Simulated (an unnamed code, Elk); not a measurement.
**SmS: Kohn–Sham core eigenvalues**

```xyz
2
Lattice="0.0000 2.9400 2.9400 2.9400 0.0000 2.9400 2.9400 2.9400 0.0000" Properties=species:S:1:pos:R:3 pbc="T T T"
Sm    2.9400    2.9400    2.9400
S     0.0000    0.0000    0.0000
```

Atom numbers follow the list: Sm1, S2.

Conventional cell: a = 5.880 Å, b = 5.880 Å, c = 5.880 Å, α = 90.00°, β = 90.00°, γ = 90.00°. Sm (atom 1) is surrounded by 6 S at 2.94 Å. Around S (atom 2) lie 6 Sm at 2.94 Å.

The cell is COD entry 1538686, as deposited and not checked against the literature; nothing was relaxed. It differs from other determinations.

Semilocal functionals without a Hubbard term describe localised f shells poorly; where the shell is localised, the real material differs.

Runs of this kind can end on a higher state of the open shell or of the magnetic order, so this needn't be the ground state of the method.

Method: DFT, PBE, all-electron APW+lo, Dirac cores, scalar-relativistic bands in Elk 11.2.3 with local patches.

The runs use a Γ-centred 10×10×10 k mesh, Fermi–Dirac smearing of 0.0272 eV, R·Kmax = 8 on the mean sphere radius, lmax = 10, spin-polarised from start moments Sm1 up, ending with a cell moment of 5.98 μB; Elk's stock basis has no local orbital for empty d or f shells, so empty levels can lie too high; the unnamed code's LAPW agrees with Elk's plain run of this crystal in finding no gap and within 0.2 μB a magnetic atom in the moment (where the two part, Elk's levels and gaps are left out).

Levels are Kohn–Sham eigenvalues in eV below the Fermi level. Cores are solved by the Dirac equation on point nuclei, without Breit or QED terms; the bands are scalar-relativistic. These are initial-state values: measured binding energies are usually larger (except deep s levels of the heaviest atoms), while splittings and shifts carry over better.

Sm1 (sphere radius 2.80 bohr, 60.06 e inside): 1s 46630.3, 2s 7613.0, 2p1/2 7215.3, 2p3/2 6612.4, 3s 1665.19, 3p1/2 1494.17, 3p3/2 1372.10, 3d3/2 1075.75, 3d5/2 1049.24, 4s 327.79, 4p1/2 262.22, 4p3/2 235.39, 4d3/2 127.52, 4d5/2 122.72
S2 (sphere radius 2.20 bohr, 14.57 e inside): 1s 2399.8, 2s 205.92, 2p1/2 151.53, 2p3/2 150.27

(1) What are the spin–orbit splittings of the core shells of Sm1?

## Answers

(1) 2p 602.9 eV, 3p 122.1 eV, 3d 26.5 eV, 4p 26.8 eV, 4d 4.8 eV.

Wall times with 2 atoms in the input: unnamed code, 2.4 min, on one thread (processor not recorded). The unnamed code was a development build.
